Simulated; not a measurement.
MnSe: the effect of functional

The system is MnSe.

```
Se Mn
1.0
     0.00000    2.87067    2.87067
     2.87067    0.00000    2.87067
     2.87067    2.87067    0.00000
Se Mn
1 1
Direct
  0.75000 0.75000 0.75000
  0.00000 0.00000 0.00000
```

The cell isn't the ideal one: volume scaled by 0.96.

Alike in all runs:

```yaml
Program: an electronic-structure code
Task: single point
Potentials_or_basis: built-in PAW
k_mesh: 8 × 8 × 8
Occupations: fermi-dirac, width 0.05 eV
Spin: collinear spin, ferromagnetic start
Starting_moments: "[0.0, 4.0] μB"
```

```csv
functional,cutoff,gap on the mesh (eV),pressure (GPa),moment (μB)
LDA,420 eV (not typed: the program's choice for these potentials),none,-1.9,4.66
PBEsol,420 eV (not typed: the program's choice for these potentials),?,?,?
r2SCAN,500 eV (not typed: the program's choice for these potentials),0.27,6.3,5.00
```

Q: What does the run with functional PBEsol give?

A: gap on the mesh none; pressure 1.5 GPa; moment 4.79 μB.

Caveats: a cell with one magnetic atom can't hold antiferromagnetic order, which such compounds often take; the PAW data sets come from PBE, with cores solved anew for the run's functional, which leaves a small shift of forces and pressure; semilocal functionals often make such compounds metallic where correlation or magnetic order opens a gap, which also shifts bond lengths (some runs); the magnetic or orbital state may not be the lowest (some runs).

A k mesh can miss the band edges.

A gap of «none» marks a metal or a gap under the smearing width.

Runs at the PBE level aren't shown here.

Wall times with 2 atoms in the input: PBEsol single point, 4.7 s; LDA single point, 5 s; r2SCAN single point, 14 s. They ran on 2 threads of Arm Neoverse V1. Launch command: `dft run input.yaml --threads 2 --pin off --max-ram 5632MiB --backend cpu --events-out ev --progress --plain --runs-dir out`. This isn't a like-for-like benchmark. The hosts were shared, and the program was a development build.
